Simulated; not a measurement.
Crystal: CaC2.

```
Ca C
1.0
    -1.93430    1.93430    3.20211
     1.93430   -1.93430    3.20211
     1.93430    1.93430   -3.20211
Ca C
1 2
Direct
  0.00000 0.00000 0.00000
  0.40211 0.40211 0.00000
  0.59789 0.59789 0.00000
```

The cell comes from a database or a generator and needn't be the stable form of this composition.

```yaml
Program: an electronic-structure code
Task: relaxation of cell and atoms
Functional: revPBE
Potentials_or_basis: built-in PAW
Cutoff: "420 eV (not typed: the program's choice for these potentials)"
k_mesh: 10 × 10 × 10
Occupations: fermi-dirac, width 0.05 eV
Spin: no spin polarisation
```

At the start: volume 15.97 Å³/atom.

Q: Where does the relaxation end?

A: It ends after 8 steps and the volume is 16.69 Å³/atom (+4.5 %); space group I4/mmm (No. 139, to 0.05 Å).

The path:
```tsv
step	energy change (eV)	largest force (eV/Å)	volume (Å³)
1	0.0000	0.6773	47.92
2	-0.0082	0.2892	51.27
3	-0.0152	0.0203	50.08
4	-0.0154	0.0016	49.98
5	-0.0183	0.0010	49.98
6	-0.0182	0.0363	50.07
7	-0.0182	0.0005	50.08
8	-0.0183	0.0006	50.08
```

Final structure:
```yaml
crystal:
  lattice:
    - [-1.97293, 1.97293, 3.21648]
    - [1.97293, -1.97293, 3.21648]
    - [1.97293, 1.97293, -3.21648]
  atoms:
    - { symbol: Ca, position: [0.00000, 0.00000, 0.00000] }
    - { symbol: C, position: [0.40175, 0.40175, 0.00000] }
    - { symbol: C, position: [0.59825, 0.59825, 0.00000] }
```

Caveat: the plane-wave basis is chosen anew once the cell has moved, so the energies of steps on either side of that aren't comparable; the PAW data sets come from PBE, with cores solved anew for the run's functional, which leaves a small shift of forces and pressure.

Timing: the revPBE cell relaxation behind this (3 atoms in its input) took 16 s of wall time on 2 threads of Intel Xeon Platinum 8259CL (Skylake/Cascade Lake), with a peak memory of 0.41 GiB. The command was `dft run input.yaml --threads 2 --pin off --max-ram 5632MiB --backend cpu --events-out ev --progress --plain --runs-dir out`. The host was shared with other jobs. The program was a development build.
